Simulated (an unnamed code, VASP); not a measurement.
# MnS in VASP and in the unnamed code

```
Mn S
1.0
     0.00000    2.37686    2.37686
     2.37686    0.00000    2.37686
     2.37686    2.37686    0.00000
Mn S
1 1
Direct
  0.00000 0.00000 0.00000
  0.50000 0.50000 0.50000
```

Alike in both runs: task single point; functional PBE; k mesh 12 × 12 × 12; occupations gaussian, width 0.05 eV; no spin polarisation.

|  | VASP | unnamed code |
| --- | --- | --- |
| version | VASP 6.6.1 | unnamed code |
| potentials or method | VASP PAW PBE potentials, release 64 (Mn_pv, S) | scalar-relativistic, plane waves, PAW |
| plane-wave cutoff (eV) | 520 | 420 |
| valence electrons in the cell | 19 | 21 |

VASP gave:

- gap on the k mesh at the Fermi level (eV): none
- pressure (GPa): -5.5

Q: Which values does the unnamed code return?

A: gap on the k mesh at the Fermi level (eV): none; pressure (GPa): -5.6.

A gap of «none» marks a metal or a gap that the smearing closes. The two sets of potentials don't hold the same shells in valence.

Caveats: the run has no spin polarisation; semilocal functionals often make such compounds metallic where correlation or magnetic order opens a gap, which also shifts bond lengths. Spin polarisation is off, so any magnetic state and its effect on volume and gap are missing.

Cost of the runs:

|  | VASP | unnamed code |
| --- | --- | --- |
| wall time | not given | 1.4 s |
| run on | 1 core | 1 thread |
| processor | AMD EPYC 9R45 (Zen 5) | Arm Neoverse V2 |
| launch command | `mpirun -np 1 vasp_std > vasp.out` | `dft run input.yaml --threads 1 --pin off --max-ram 2560MiB --backend cpu --events-out ev --progress --plain --runs-dir out` |

Each time is that of a single run on a shared host, so it is rough. A run may also have computed things that aren't shown. The unnamed code was a development build.
